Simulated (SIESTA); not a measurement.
# GaAgS2 (I-42d) in SIESTA: further runs, part 2 of 2

SIESTA 5.4.2. Earlier steps stand in the parts before.

## Step 3: Optical spectrum, PBEsol

Input file run.py:

```python
from ase.io import read
from ase.calculators.siesta import Siesta
from ase.units import Ry, GPa

atoms = read("POSCAR")

fdf = {
    'SCFMustConverge': False,
    'OccupationFunction': 'FD',
    'ElectronicTemperature': '0.05 eV',
    'MaxSCFIterations': '120',
    'SCF.Mixer.Method': 'Pulay',
    'SCF.Mixer.Weight': '0.25',
    'SCF.Mixer.History': '8',
    'SCF.DM.Tolerance': '5.0e-05',
    'SCF.H.Tolerance': '1.0e-03 eV',
    'WriteForces': 'true',
    'Charge.Mulliken': 'end',
    'OpticalCalculation': 'true',
    'Optical.Energy.Minimum': '0.0 eV',
    'Optical.Energy.Maximum': '40 eV',
    'Optical.Broaden': '0.3 eV',
    'Optical.Mesh': ['5 5 5'],
    'Optical.OffsetMesh': 'true',
    'Optical.PolarizationType': 'unpolarized',
    'Optical.Vector': ['0.0 0.0 1.0'],
}
calc = Siesta(
    label="GaAgS2",
    command="siesta < PREFIX.fdf > PREFIX.out",
    pseudo_path="pseudos",
    pseudo_qualifier="",
    xc=('GGA', 'PBEsol'),
    basis_set="DZP",
    mesh_cutoff=800 * Ry,
    energy_shift=0.01 * Ry,
    kpts=[5, 5, 5],
    spin="non-polarized",
    fdf_arguments=fdf,
)
atoms.calc = calc

print(f"energy = {atoms.get_potential_energy():.6f} eV")
free = atoms.get_potential_energy(force_consistent=True)
print(f"free energy = {free:.6f} eV")
print("forces (eV/A):")
print(atoms.get_forces(apply_constraint=False).round(6))
print("stress (GPa, Voigt order, tension positive):", (atoms.get_stress() / GPa).round(4))
```

Input file POSCAR:

```
GaAgS2
1.0
   -2.8770000000      2.8770000000      5.1475000000
    2.8770000000     -2.8770000000      5.1475000000
    2.8770000000      2.8770000000     -5.1475000000
Ag Ga S
2 2 4
Direct
    0.7500000000      0.2500000000      0.5000000000
    0.0000000000      0.0000000000      0.0000000000
    0.2500000000      0.7500000000      0.5000000000
    0.5000000000      0.5000000000      0.0000000000
    0.1790000000      0.6250000000      0.0540000000
    0.8750000000      0.8210000000      0.4460000000
    0.5710000000      0.1250000000      0.9460000000
    0.3750000000      0.4290000000      0.5540000000
```

Potentials or basis: SPMS 1.0 (PBE files) or PseudoDojo by element, DZP (energy shift 0.01 Ry).

The run is started by

```sh
python run.py
```

Standard output:

```text
Job completed
energy = -13285.765290 eV
free energy = -13285.765290 eV
forces (eV/A):
[[-1.630000e-04  8.300000e-05  1.670000e-04]
 [ 8.300000e-05 -1.630000e-04  1.670000e-04]
 [-2.600000e-05 -1.490000e-04  9.800000e-05]
 [-1.490000e-04 -2.600000e-05  9.800000e-05]
 [-2.350000e-04 -1.402988e+00 -3.610000e-04]
 [ 1.402888e+00  1.840000e-04  5.300000e-05]
 [ 1.840000e-04  1.402888e+00  5.300000e-05]
 [-1.402988e+00 -2.350000e-04 -3.610000e-04]]
stress (GPa, Voigt order, tension positive): [-0.5848 -0.5848 -0.7315  0.0019  0.0019  0.0081]
```

GaAgS2.fdf:

```text
SystemName	GaAgS2
SystemLabel	GaAgS2

Charge.Mulliken	end
ElectronicTemperature	0.05 eV
MaxSCFIterations	120
OccupationFunction	FD
Optical.Broaden	0.3 eV
Optical.Energy.Maximum	40 eV
Optical.Energy.Minimum	0.0 eV
%block Optical.Mesh
5 5 5
%endblock Optical.Mesh
Optical.OffsetMesh	true
Optical.PolarizationType	unpolarized
%block Optical.Vector
0.0 0.0 1.0
%endblock Optical.Vector
OpticalCalculation	true
SCF.DM.Tolerance	5.0e-05
SCF.H.Tolerance	1.0e-03 eV
SCF.Mixer.History	8
SCF.Mixer.Method	Pulay
SCF.Mixer.Weight	0.25
SCFMustConverge	False
WriteForces	true

Spin	non-polarized
XC.functional	GGA
XC.authors	PBEsol

MeshCutoff	10884.554409746897	eV
PAO.EnergyShift	0.13605693012183623	eV

NumberOfSpecies	3
NumberOfAtoms	8
%block ChemicalSpecieslabel
    1 47 Ag.1 Ag.1.psml
    2 31 Ga.2 Ga.2.psml
    3 16 S.3 S.3.psml
%endblock ChemicalSpecieslabel

%block PAO.BasisSizes
    Ag.1	DZP
    Ga.2	DZP
    S.3	DZP
%endblock PAO.BasisSizes

LatticeConstant	1.0 Ang
%block LatticeVectors
    -2.877 2.877 5.1475
    2.877 -2.877 5.1475
    2.877 2.877 -5.1475
%endblock LatticeVectors
AtomicCoordinatesFormat	Ang
%block AtomicCoordinatesAndAtomicSpecies
    -2.220446049250313e-16 2.877 2.57375 1
    0.0 0.0 0.0 1
    2.877 0.0 2.57375 2
    0.0 0.0 5.1475 2
    1.4384999999999997 -1.127784 3.8606249999999998 3
    1.1277839999999997 1.4385000000000001 6.434374999999999 3
    1.4385 4.004783999999999 -1.286875 3
    1.7492159999999999 1.4385000000000001 1.2868749999999995 3
%endblock AtomicCoordinatesAndAtomicSpecies
%block DM.InitSpin
%endblock DM.InitSpin

#KPoint grid
%block kgrid_Monkhorst_Pack
     5       0       0  0.0
     0       5       0  0.0
     0       0       5  0.0
%endblock kgrid_Monkhorst_Pack
```

GaAgS2.out:

```text
Version         : 5.4.2

[... 6 lines left out ...]
 NOTE: Please see the manual for full details and compatibility measures.

reinit: Reading from standard input
reinit: Dumping input in INPUT_TMP.52201
************************** Dump of input data file ****************************
SystemName	GaAgS2
SystemLabel	GaAgS2
Charge.Mulliken	end
ElectronicTemperature	0.05 eV
MaxSCFIterations	120
OccupationFunction	FD
Optical.Broaden	0.3 eV
Optical.Energy.Maximum	40 eV
Optical.Energy.Minimum	0.0 eV
%block Optical.Mesh
5 5 5
%endblock Optical.Mesh
Optical.OffsetMesh	true
Optical.PolarizationType	unpolarized
%block Optical.Vector
0.0 0.0 1.0
%endblock Optical.Vector
OpticalCalculation	true
SCF.DM.Tolerance	5.0e-05
SCF.H.Tolerance	1.0e-03 eV
SCF.Mixer.History	8
SCF.Mixer.Method	Pulay
SCF.Mixer.Weight	0.25
SCFMustConverge	False
WriteForces	true
Spin	non-polarized
XC.functional	GGA
XC.authors	PBEsol
MeshCutoff	10884.554409746897	eV
PAO.EnergyShift	0.13605693012183623	eV
NumberOfSpecies	3
NumberOfAtoms	8
%block ChemicalSpecieslabel
    1 47 Ag.1 Ag.1.psml
    2 31 Ga.2 Ga.2.psml
    3 16 S.3 S.3.psml
%endblock ChemicalSpecieslabel
%block PAO.BasisSizes
    Ag.1	DZP
    Ga.2	DZP
    S.3	DZP
%endblock PAO.BasisSizes
LatticeConstant	1.0 Ang
%block LatticeVectors
    -2.877 2.877 5.1475
    2.877 -2.877 5.1475
    2.877 2.877 -5.1475
%endblock LatticeVectors
[... 946 lines left out ...]
    (Free)E + p_basis*V_orbitals       =      -13281.168410 eV
    (Free)Eharris+ p_basis*V_orbitals  =      -13281.168410 eV

mulliken: Atomic and Orbital Populations:

Species: Ag.1
Atom  Qatom  Qorb
               4s      5s      5s      4py     4pz     4px     5py     5pz
               5px     4dxy    4dyz    4dz2    4dxz    4dx2-y2 4dxy    4dyz
               4dz2    4dxz    4dx2-y2
   1 18.441   2.007   0.632  -0.214   2.004   2.002   2.004   0.144   0.118
              0.144   1.786   1.796   1.817   1.796   1.860   0.124   0.120

              0.104   0.120   0.078
   2 18.441   2.007   0.632  -0.214   2.004   2.002   2.004   0.144   0.118
              0.144   1.786   1.796   1.817   1.796   1.860   0.124   0.120

              0.104   0.120   0.078

Species: Ga.2
Atom  Qatom  Qorb
               4s      4s      4py     4pz     4px     4py     4pz     4px
               3dxy    3dyz    3dz2    3dxz    3dx2-y2 4dxy    4dyz    4dz2
               4dxz    4dx2-y2
   3 13.494   0.666   0.307   0.435   0.452   0.435   0.203   0.186   0.203
              1.989   1.990   1.999   1.990   1.992   0.151   0.099   0.149

              0.099   0.147
   4 13.494   0.666   0.307   0.435   0.452   0.435   0.203   0.186   0.203
              1.989   1.990   1.999   1.990   1.992   0.151   0.099   0.149

              0.099   0.147

Species: S.3
Atom  Qatom  Qorb
               3s      3s      3py     3pz     3px     3py     3pz     3px
               3Pdxy   3Pdyz   3Pdz2   3Pdxz   3Pdx2-y2
   5  6.033   1.471   0.167   1.355   1.216   1.230   0.089   0.179   0.161
              0.040   0.035   0.023   0.038   0.029
   6  6.032   1.471   0.167   1.230   1.216   1.355   0.161   0.179   0.089
              0.040   0.038   0.023   0.035   0.029
   7  6.032   1.471   0.167   1.355   1.216   1.230   0.089   0.179   0.161
              0.040   0.035   0.023   0.038   0.029
   8  6.033   1.471   0.167   1.230   1.216   1.355   0.161   0.179   0.089
              0.040   0.038   0.023   0.035   0.029

mulliken: Qtot =       88.000

Mulliken Atomic Populations:
Atom #   charge [q] valence [e]  Species
     1     0.558863   18.441137  Ag.1
     2     0.558863   18.441137  Ag.1
     3    -0.493863   13.493863  Ga.2
     4    -0.493863   13.493863  Ga.2
     5    -0.032502    6.032502  S.3
     6    -0.032498    6.032498  S.3
     7    -0.032498    6.032498  S.3
     8    -0.032502    6.032502  S.3
 Total    -0.000000

Optical: Performing optical calculation:

Optical: Polarization type       = unpolarized
Optical: Minimum of energy range =   0.0000 Ry
Optical: Maximum of energy range =   2.9399 Ry
Optical: Gaussian broadening     =   0.0220 Ry
Optical: Scissor operator        =   0.0000 Ry
Optical: Number of bands         =      126
Optical: Number of electrons     =       88
Optical: BZ mesh dimensions      =    5   5   5

Optical: Vectors defining the plane that contains the Efield:
Optical:      1.00000     0.00000     0.00000
Optical:      0.00000    -1.00000     0.00000

Optical: Checking f-sum rule  0.376379
Optical: For insulators and closed shell systems
Optical: this number should be close to 1 if an enough
Optical: number of unoccupied bands have been included

Job completed
```

Run time: 2.1 min. Hardware: 1 thread of Arm Neoverse V2, shared host; peak memory 0.73 GiB.

What came out:

```yaml
Free_energy: -13285.7653 eV
Pressure: 0.6 GPa
Largest_force: 1.403 eV/Å
Band_gap_on_the_k_mesh: 1.52 eV, direct
```

Forces on the atoms (eV/Å):
```
Ag   0.000  0.000  0.000
Ag   0.000  0.000  0.000
Ga   0.000  0.000  0.000
Ga   0.000  0.000  0.000
S    0.000 -1.403  0.000
S    1.403  0.000  0.000
S    0.000  1.403  0.000
S   -1.403  0.000  0.000
```

Stress tensor (GPa, compression positive):
```
 0.58 -0.01  0.00
-0.01  0.58  0.00
 0.00  0.00  0.73
```

Dielectric function (mean over the directions given):
```tsv
energy (eV)	real part	imaginary part
0.36	6.66	0.00
0.96	6.91	0.00
1.68	7.88	0.14
2.28	8.30	1.05
3.00	9.22	3.67
3.72	8.11	5.42
4.32	6.99	6.56
5.04	5.49	7.70
5.64	3.76	7.32
6.36	2.10	8.48
7.08	0.57	6.93
7.68	-1.14	7.16
8.40	-2.21	4.95
9.12	-1.69	3.49
9.72	-2.01	3.16
10.44	-1.80	2.18
11.04	-1.58	1.68
11.76	-1.18	1.14
12.48	-0.88	0.94
13.08	-0.62	0.87
13.80	-0.51	0.73
14.52	-0.39	0.61
15.12	-0.21	0.54
15.84	-0.12	0.50
16.44	-0.02	0.48
17.16	0.01	0.40
17.88	0.11	0.38
18.48	0.13	0.35
19.20	0.19	0.27
19.92	0.26	0.28
```

Caveat: the basis holds too few empty states to meet the f-sum rule, so the spectrum is short of weight at high energy; semicore shells carry a single zeta, which can move pressures by several GPa and volumes by a few percent; the potentials were made for another functional, which shifts forces and pressure; the valence orbitals were made in a potential fitted to the semicore shell under them, which widens gaps by tenths of an eV or more; spectra need much finer meshes, so this one isn't converged; independent-particle spectra lack excitons; an odd mesh through Γ misses points on the zone boundary, where band edges often lie; the basis of atomic orbitals isn't converged, which shifts pressures, moduli and gaps.
